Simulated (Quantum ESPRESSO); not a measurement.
# RbCl (Fm-3m) in Quantum ESPRESSO: reference runs, part 2 of 2

Quantum ESPRESSO 7.5. The steps go on from the part before.

## (4) Single point, PBEsol, 33.69 Å³/atom

Input file pw.in:

```
&CONTROL
  calculation = 'scf'
  prefix = 'pwscf'
  outdir = './tmp'
  pseudo_dir = './pseudo'
  tstress = .true.
  disk_io = 'nowf'
/
&SYSTEM
  ibrav = 0
  nat = 2
  ntyp = 2
  ecutwfc = 45
  ecutrho = 360
  nbnd = 14
  occupations = 'smearing'
  smearing = 'fd'
  degauss = 0.00367493
/
&ELECTRONS
  conv_thr = 4d-10
  electron_maxstep = 120
  mixing_beta = 0.5
/
ATOMIC_SPECIES
Rb    85.4678 rb_pbesol_v1.uspp.F.UPF
Cl    35.4500 cl_pbesol_v1.4.uspp.F.UPF
CELL_PARAMETERS angstrom
   0.0000000000    3.2297513325    3.2297513325
   3.2297513325    0.0000000000    3.2297513325
   3.2297513325    3.2297513325    0.0000000000
ATOMIC_POSITIONS crystal
Rb     0.0000000000    0.0000000000    0.0000000000
Cl     0.5000000000    0.5000000000    0.5000000000
K_POINTS automatic
7 7 7 0 0 0
```

Potentials or basis: GBRV 1.5 PBEsol.

On the command line:

```console
$ OMP_NUM_THREADS=1 mpirun -n 2 pw.x -nk 2 -in pw.in > pw.out
```

pw.out:

```text
This program is part of the open-source Quantum ESPRESSO suite
     for quantum simulation of materials; please cite
         "P. Giannozzi et al., J. Phys.:Condens. Matter 21 395502 (2009);
         "P. Giannozzi et al., J. Phys.:Condens. Matter 29 465901 (2017);
         "P. Giannozzi et al., J. Chem. Phys. 152 154105 (2020);
     in publications or presentations arising from this work. More details at

     Message from routine setup:
     using ibrav=0 with symmetry is DISCOURAGED, use correct ibrav instead

     K-points division:     npool     =       2
     Subspace diagonalization in iterative solution of the eigenvalue problem:
     a serial algorithm will be used

     G-vector sticks info
     --------------------
     sticks:   dense  smooth     PW     G-vecs:    dense   smooth      PW
     Sum        1843     925    283                52345    18499    3071

     Using Slab Decomposition

     bravais-lattice index     =            0
     lattice parameter (alat)  =       8.6314  a.u.
     unit-cell volume          =     454.7093 (a.u.)^3
     number of atoms/cell      =            2
     number of atomic types    =            2
     number of electrons       =        16.00
     number of Kohn-Sham states=           14
     kinetic-energy cutoff     =      45.0000  Ry
     charge density cutoff     =     360.0000  Ry
     scf convergence threshold =      4.0E-10
     mixing beta               =       0.5000
     number of iterations used =            8  plain     mixing
     Exchange-correlation= SLA  PW   PSX  PSC
                           (   1   4  10   8   0   0   0)

     celldm(1)=   8.631434  celldm(2)=   0.000000  celldm(3)=   0.000000
     celldm(4)=   0.000000  celldm(5)=   0.000000  celldm(6)=   0.000000

     crystal axes: (cart. coord. in units of alat)
               a(1) = (   0.000000   0.707107   0.707107 )
               a(2) = (   0.707107   0.000000   0.707107 )
               a(3) = (   0.707107   0.707107   0.000000 )

     reciprocal axes: (cart. coord. in units 2 pi/alat)
               b(1) = ( -0.707107  0.707107  0.707107 )
               b(2) = (  0.707107 -0.707107  0.707107 )
               b(3) = (  0.707107  0.707107 -0.707107 )

     PseudoPot. # 1 for Rb read from file:
     rb_pbesol_v1.uspp.F.UPF
     Pseudo is Ultrasoft + core correction, Zval =  9.0
     Generated by new atomic code, or converted to UPF format
     Using radial grid of  881 points,  6 beta functions with:
                l(1) =   0
                l(2) =   0
                l(3) =   1
                l(4) =   1
                l(5) =   2
                l(6) =   2
     Q(r) pseudized with  8 coefficients,  rinner =    1.900   1.900   1.900
[... 22 lines left out ...]
   Cartesian axes

     site n.     atom                  positions (alat units)
         1        Rb     tau(   1) = (   0.0000000   0.0000000   0.0000000  )
         2        Cl     tau(   2) = (   0.7071068   0.7071068   0.7071068  )

     number of k points=    20  Fermi-Dirac smearing, width (Ry)=  0.0037
                       cart. coord. in units 2pi/alat
        k(    1) = (   0.0000000   0.0000000   0.0000000), wk =   0.0058309
        k(    2) = (   0.1010153   0.1010153  -0.1010153), wk =   0.0466472
        k(    3) = (   0.2020305   0.2020305  -0.2020305), wk =   0.0466472
        k(    4) = (   0.3030458   0.3030458  -0.3030458), wk =   0.0466472
        k(    5) = (   0.2020305  -0.0000000   0.0000000), wk =   0.0349854
        k(    6) = (   0.3030458   0.1010153  -0.1010153), wk =   0.1399417
[... 12 lines left out ...]
        k(   19) = (  -0.1010153  -0.5050763   0.7071068), wk =   0.1399417
        k(   20) = (   0.0000000  -0.4040610   0.6060915), wk =   0.1399417

     Dense  grid:    52345 G-vectors     FFT dimensions: (  54,  54,  54)

     Smooth grid:    18499 G-vectors     FFT dimensions: (  40,  40,  40)

     Initial potential from superposition of free atoms

     starting charge      15.4942, renormalised to      16.0000

     negative rho (up, down):  8.715E-02 0.000E+00
     Starting wfcs are   14 randomized atomic wfcs

     Self-consistent Calculation

     iteration #  1     ecut=    45.00 Ry     beta= 0.50
     Davidson diagonalization with overlap
     ethr =  1.00E-02,  avg # of iterations =  4.6

     Threshold (ethr) on eigenvalues was too large:
     Diagonalizing with lowered threshold

     Davidson diagonalization with overlap
     ethr =  4.60E-04,  avg # of iterations =  1.6

     negative rho (up, down):  8.458E-02 0.000E+00
[... 58 lines left out ...]
     iteration #  8     ecut=    45.00 Ry     beta= 0.50
     Davidson diagonalization with overlap
     ethr =  4.45E-12,  avg # of iterations =  4.0

     negative rho (up, down):  8.415E-02 0.000E+00

     End of self-consistent calculation

          k = 0.0000 0.0000 0.0000 (  2277 PWs)   bands (ev):

   -22.3685 -10.6377  -6.4225  -6.4225  -6.4225   1.3824   1.3824   1.3824
     6.3976   9.3028   9.3028   9.3028  10.3098  10.3098

          k = 0.1010 0.1010-0.1010 (  2316 PWs)   bands (ev):
[... 71 lines left out ...]
   -22.3406 -10.6003  -6.7308  -6.5353  -6.5293   1.0763   1.1492   1.2284
     7.6962   9.9434  10.7451  11.6854  11.7621  13.0207

          k = 0.4041 0.2020 0.0000 (  2327 PWs)   bands (ev):

   -22.3490 -10.6676  -6.5332  -6.4730  -6.4274   0.7095   1.0904   1.2497
     8.4361   8.5669  11.1392  11.2083  11.6524  12.2086

          k =-0.2020-0.4041 0.6061 (  2310 PWs)   bands (ev):
[... 11 lines left out ...]
   -22.3408 -10.6331  -6.6647  -6.5952  -6.4131   0.8557   1.1247   1.1254
     8.6940   9.4220  10.8840  11.0151  12.8180  12.9564

     the Fermi energy is     4.6694 ev

!    total energy              =     -86.60934783 Ry
     estimated scf accuracy    <          3.6E-10 Ry
     smearing contrib. (-TS)   =      -0.00000000 Ry
     internal energy E=F+TS    =     -86.60934783 Ry

     The total energy is F=E-TS. E is the sum of the following terms:
     one-electron contribution =     -19.16728548 Ry
     hartree contribution      =      15.08128772 Ry
     xc contribution           =     -22.44659243 Ry
     ewald contribution        =     -60.07675764 Ry

     convergence has been achieved in   8 iterations

     Computing stress (Cartesian axis) and pressure

     negative rho (up, down):  8.415E-02 0.000E+00
          total   stress  (Ry/bohr**3)                   (kbar)     P=        6.80
   0.00004623   0.00000000   0.00000000            6.80        0.00        0.00
   0.00000000   0.00004623   0.00000000            0.00        6.80        0.00
   0.00000000   0.00000000   0.00004623            0.00        0.00        6.80

=------------------------------------------------------------------------------=
   JOB DONE.
=------------------------------------------------------------------------------=
```

It took 10 s on 2 MPI ranks of Arm Neoverse V1, shared host; peak memory 0.3 GiB.

What came out:

- Free energy: -1178.3802 eV
- Pressure: 0.7 GPa
- Band gap on the k mesh: 5.02 eV, direct

## (5) Single point, PBEsol, 34.39 Å³/atom

Changes to pw.in since step 4:

```diff
@@ -28,5 +28,5 @@
 CELL_PARAMETERS angstrom
-   0.0000000000    3.2297513325    3.2297513325
-   3.2297513325    0.0000000000    3.2297513325
-   3.2297513325    3.2297513325    0.0000000000
+   0.0000000000    3.2520261836    3.2520261836
+   3.2520261836    0.0000000000    3.2520261836
+   3.2520261836    3.2520261836    0.0000000000
 ATOMIC_POSITIONS crystal
```

On the command line:

```console
$ OMP_NUM_THREADS=1 mpirun -n 2 pw.x -nk 2 -in pw.in > pw.out
```

Run time: 10 s. Hardware: 2 MPI ranks of Arm Neoverse V1, shared host; peak memory 0.32 GiB.

The run converged. Its results:

| Quantity | Value |
| --- | --- |
| Free energy | -1178.3845 eV |
| Pressure | 0.3 GPa |
| Band gap on the k mesh | 4.95 eV, direct |

Caveat: an odd mesh through Γ misses points on the zone boundary, where band edges often lie.

## (6) Single point, PBEsol, 35.09 Å³/atom

Changes to pw.in since step 5:

```diff
@@ -28,5 +28,5 @@
 CELL_PARAMETERS angstrom
-   0.0000000000    3.2520261836    3.2520261836
-   3.2520261836    0.0000000000    3.2520261836
-   3.2520261836    3.2520261836    0.0000000000
+   0.0000000000    3.2740000000    3.2740000000
+   3.2740000000    0.0000000000    3.2740000000
+   3.2740000000    3.2740000000    0.0000000000
 ATOMIC_POSITIONS crystal
```

Potentials or basis: GBRV 1.5 PBEsol.

On the command line:

```console
$ OMP_NUM_THREADS=1 mpirun -n 2 pw.x -nk 2 -in pw.in > pw.out
```

It took 11 s on 2 MPI ranks of Arm Neoverse V1, shared host; peak memory 0.32 GiB.

It converged, with:

| Property | Result |
| --- | --- |
| Free energy | -1178.3855 eV |
| Pressure | -0.1 GPa |
| Band gap on the k mesh | 4.89 eV, direct |

Caveat: an odd mesh through Γ misses points on the zone boundary, where band edges often lie.

## (7) Single point, PBEsol, 35.80 Å³/atom

Changes to pw.in since step 6:

```diff
@@ -28,5 +28,5 @@
 CELL_PARAMETERS angstrom
-   0.0000000000    3.2740000000    3.2740000000
-   3.2740000000    0.0000000000    3.2740000000
-   3.2740000000    3.2740000000    0.0000000000
+   0.0000000000    3.2956827511    3.2956827511
+   3.2956827511    0.0000000000    3.2956827511
+   3.2956827511    3.2956827511    0.0000000000
 ATOMIC_POSITIONS crystal
```

On the command line:

```console
$ OMP_NUM_THREADS=1 mpirun -n 2 pw.x -nk 2 -in pw.in > pw.out
```

It took 10 s on 2 MPI ranks of Arm Neoverse V1, shared host; peak memory 0.32 GiB.

Results (log left out):

```
Free energy            : -1178.3837 eV
Pressure               : -0.4 GPa
Band gap on the k mesh : 4.83 eV, direct
```

Caveat: an odd mesh through Γ misses points on the zone boundary, where band edges often lie.

## (8) Single point, PBEsol, 36.50 Å³/atom

Changes to pw.in since step 7:

```diff
@@ -28,5 +28,5 @@
 CELL_PARAMETERS angstrom
-   0.0000000000    3.2956827511    3.2956827511
-   3.2956827511    0.0000000000    3.2956827511
-   3.2956827511    3.2956827511    0.0000000000
+   0.0000000000    3.3170838881    3.3170838881
+   3.3170838881    0.0000000000    3.3170838881
+   3.3170838881    3.3170838881    0.0000000000
 ATOMIC_POSITIONS crystal
```

On the command line:

```console
$ OMP_NUM_THREADS=1 mpirun -n 2 pw.x -nk 2 -in pw.in > pw.out
```

It took 11 s on 2 MPI ranks of Arm Neoverse V1, shared host; peak memory 0.32 GiB.

Results (log left out):

| Quantity | Value |
| --- | --- |
| Free energy | -1178.3794 eV |
| Pressure | -0.6 GPa |
| Band gap on the k mesh | 4.78 eV, direct |

Caveat: an odd mesh through Γ misses points on the zone boundary, where band edges often lie.

## (9) Single point, PBEsol, 37.20 Å³/atom

Changes to pw.in since step 8:

```diff
@@ -28,5 +28,5 @@
 CELL_PARAMETERS angstrom
-   0.0000000000    3.3170838881    3.3170838881
-   3.3170838881    0.0000000000    3.3170838881
-   3.3170838881    3.3170838881    0.0000000000
+   0.0000000000    3.3382123806    3.3382123806
+   3.3382123806    0.0000000000    3.3382123806
+   3.3382123806    3.3382123806    0.0000000000
 ATOMIC_POSITIONS crystal
```

Potentials or basis: GBRV 1.5 PBEsol.

On the command line:

```console
$ OMP_NUM_THREADS=1 mpirun -n 2 pw.x -nk 2 -in pw.in > pw.out
```

Wall time 12 s (2 MPI ranks of Arm Neoverse V1, shared host); peak memory 0.32 GiB.

Results (log left out):

```
Free energy            : -1178.3728 eV
Pressure               : -0.9 GPa
Band gap on the k mesh : 4.73 eV, direct
```

Caveat: an odd mesh through Γ misses points on the zone boundary, where band edges often lie.

## (10) Equation of state, PBEsol

Potentials or basis: GBRV 1.5 PBEsol.

This step only gathers the single runs of the series.

What came out:

- Equilibrium volume: 34.99 Å³/atom
- Bulk modulus: 16.5 GPa
- Pressure derivative of the bulk modulus: 5.2

Energy against volume, from the lowest point:
```tsv
volume (Å³/atom)	energy (meV/atom)
32.989	6.62
33.690	2.66
34.392	0.52
35.094	0.00
35.796	0.91
36.498	3.07
37.200	6.36
```
